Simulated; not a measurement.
An input and the part of its output that reports the observables at the nuclei.

The start is a COD entry.

```yaml
crystal:
  lattice:
    - [6.14925, 0.0, 0.0]
    - [0.0, 3.93794, 0.0]
    - [0.0, 0.0, 7.83367]
  atoms:
    - { symbol: Li, position: [0.25018, 0.5005, 0.74856] }
    - { symbol: Li, position: [0.74982, 0.4995, 0.24856] }
    - { symbol: Li, position: [0.74982, 0.5005, 0.74856] }
    - { symbol: Li, position: [0.25018, 0.4995, 0.24856] }
    - { symbol: H, position: [0.0, 0.98587, 0.43394] }
    - { symbol: H, position: [0.0, 0.01413, 0.93394] }
    - { symbol: H, position: [0.5, 0.12447, 0.99964] }
    - { symbol: H, position: [0.5, 0.87553, 0.49964] }
    - { symbol: S, position: [0.5, 0.46666, 0.99982] }
    - { symbol: S, position: [0.5, 0.53334, 0.49982] }
    - { symbol: S, position: [0.0, 0.99758, 0.26209] }
    - { symbol: S, position: [0.0, 0.00242, 0.76209] }
kpoints:
  mp_grid: { grid: [5, 7, 4] }
scf:
  occupations: { method: fermi_dirac, width: 0.02 }
hamiltonian:
  xc: pbe
  pseudopotentials: { kind: paw }
output:
  forces: true
  stress: true
  populations: true
  efg:
    quadrupole_moments_barn: { Li: -0.0401, H: 0.00285783, S: -0.0694 }
    contact_densities: true
relax:
  f_tol: 0.02
  max_steps: 60
```

```sh
dft run input.yaml --threads 1 --pin off --max-ram 2560MiB --backend cpu --events-out ev --progress --plain --runs-dir out
```

The run relaxes the ions first, and the block belongs to the relaxed positions.

Of the output, the block on the nuclei alone is shown; the set-up, the SCF iterations, energies, forces and stress are cut. One atom of each set with nearly equal values is shown.

```
--- PAW observables at the nuclei: V_zz in 10²¹ V/m², potentials from the cell's mean, atoms counted from 1 ---
  atom   1  Li V_zz =    -0.026214   η = 0.7640   by run symmetry: allowed   C_q = +0.0254 MHz
            electrostatic potential = -163.907026 V   contact ρ = 94.445548 e/Å³
  atom   5  H  V_zz =    +2.162933   η = 0.0190   by run symmetry: allowed   C_q = +0.1495 MHz
            electrostatic potential = -34.745870 V   contact ρ = 2.820469 e/Å³
  atom   7  H  V_zz =    +2.170798   η = 0.0176   by run symmetry: allowed   C_q = +0.1500 MHz
            electrostatic potential = -34.748008 V   contact ρ = 2.822744 e/Å³
  atom   9  S  V_zz =   +17.732315   η = 0.1145   by run symmetry: allowed   C_q = -29.7563 MHz
            electrostatic potential = -1627.928299 V   contact ρ = 19764.405911 e/Å³
  atom  11  S  V_zz =   +17.682547   η = 0.1288   by run symmetry: allowed   C_q = -29.6728 MHz
            electrostatic potential = -1627.923060 V   contact ρ = 19764.451049 e/Å³
```

The relaxation (3 steps) took 80 s of wall time (80 s of CPU time) and 0.49 GiB at its peak, on 1 thread of Arm Neoverse N1 (aarch64; 8 cores open to the job, memory cap 2.5 GiB, no GPU), a shared host with a load of 0.3 a core.
